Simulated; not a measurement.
# NaInGe2O6: a single-point run

Aim: the field gradients at the nuclei of NaInGe2O6, from a sound single-point run.

Program: an electronic-structure code. Level of theory: Kohn-Sham DFT, with the functional, basis and potentials that each input names (as first typed). These are calculated values, not measurements.

## (1) The system as given

The structure is monoclinic, space group C2/c (No. 15). The conventional cell has a = 10.222 Å, b = 9.181 Å, c = 5.593 Å, α = 90.00°, β = 107.13°, γ = 90.00°. Around Na (site symmetry 2) lie 6 O at 2.45 to 2.56 Å. Around In (site symmetry 2) lie 6 O at 2.08 to 2.21 Å. Ge (site symmetry 1) is surrounded by 4 O at 1.71 to 1.77 Å. Around O (site symmetry 1) lie 1 Ge at 1.71 Å and 1 In at 2.08 Å and 1 Na at 2.45 Å. Around O (site symmetry 1) lie 1 Ge at 1.75 Å and 2 In at 2.16 to 2.21 Å and 1 Na at 2.50 Å. O (site symmetry 1) has 2 Ge at 1.76 to 1.77 Å as nearest neighbours.

As a file:

```
CELL_PARAMETERS angstrom
5.11075 -4.59070 0.00000
5.11075 4.59070 0.00000
-1.64770 0.00000 5.34489
ATOMIC_POSITIONS crystal
Na 0.69590 0.30410 0.25000
Na 0.30410 0.69590 0.75000
In 0.10054 0.89946 0.25000
In 0.89946 0.10054 0.75000
Ge 0.20028 0.38194 0.24432
Ge 0.61806 0.79972 0.25568
Ge 0.79972 0.61806 0.75568
Ge 0.38194 0.20028 0.74432
O 0.09557 0.61791 0.32950
O 0.38209 0.90443 0.17050
O 0.90443 0.38209 0.67050
O 0.61791 0.09557 0.82950
O 0.03053 0.19379 0.14200
O 0.80621 0.96947 0.35800
O 0.96947 0.80621 0.85800
O 0.19379 0.03053 0.64200
O 0.34068 0.37750 0.01380
O 0.62250 0.65932 0.48620
O 0.65932 0.62250 0.98620
O 0.37750 0.34068 0.51380
```

## (2) Running it

input.yaml reads:

```yaml
crystal:
  lattice:
    - [5.11075, -4.5907, 0.0]
    - [5.11075, 4.5907, 0.0]
    - [-1.6477036421, 0.0, 5.3448891773]
  atoms:
    - { symbol: Na, position: [0.6959, 0.3041, 0.25] }
    - { symbol: Na, position: [0.3041, 0.6959, 0.75] }
    - { symbol: In, position: [0.10054, 0.89946, 0.25] }
    - { symbol: In, position: [0.89946, 0.10054, 0.75] }
    - { symbol: Ge, position: [0.20028, 0.38194, 0.24432] }
    - { symbol: Ge, position: [0.61806, 0.79972, 0.25568] }
    - { symbol: Ge, position: [0.79972, 0.61806, 0.75568] }
    - { symbol: Ge, position: [0.38194, 0.20028, 0.74432] }
    - { symbol: O, position: [0.09557, 0.61791, 0.3295] }
    - { symbol: O, position: [0.38209, 0.90443, 0.1705] }
    - { symbol: O, position: [0.90443, 0.38209, 0.6705] }
    - { symbol: O, position: [0.61791, 0.09557, 0.8295] }
    - { symbol: O, position: [0.03053, 0.19379, 0.142] }
    - { symbol: O, position: [0.80621, 0.96947, 0.358] }
    - { symbol: O, position: [0.96947, 0.80621, 0.858] }
    - { symbol: O, position: [0.19379, 0.03053, 0.642] }
    - { symbol: O, position: [0.34068, 0.3775, 0.0138] }
    - { symbol: O, position: [0.6225, 0.65932, 0.4862] }
    - { symbol: O, position: [0.65932, 0.6225, 0.9862] }
    - { symbol: O, position: [0.3775, 0.34068, 0.5138] }
kpoints:
  mp_grid: { grid: [4, 4, 4] }
scf:
  occupations: { method: fermi_dirac, width: 0.02 }
  max_iter: 75
hamiltonian:
  xc: pbe
  pseudopotentials: { kind: paw }
  hubbard: { sites: [{ species: Ge, l: p, u_eff: 20.0 }] }
output:
  forces: true
  stress: true
  populations: true
  efg:
    quadrupole_moments_barn: { Na: 0.104, In: 0.772, Ge: -0.196, O: -0.02558 }
    contact_densities: true
```

On the command line:

```bash
> dft run input.yaml --threads 1 --pin off --max-ram 3072MiB --backend cpu --events-out ev --progress --plain --runs-dir out
```

What happens when this is run?

This run ends as converged, with warnings (gradients without spin orbit). Convergence says nothing about whether the input makes sense.

In the input, hamiltonian.hubbard.sites is [{species: Ge, l: p, u_eff: 20.0}]. The Hubbard parameter is far from any physical value.

To check: delete hamiltonian.hubbard.sites.

Time and hardware: of two timed runs behind this (inputs of 20 atoms), the shorter needed 60 s of wall time and the longer 82 s, on one thread of Arm Neoverse V2. The hosts were shared, and the program was a development build.
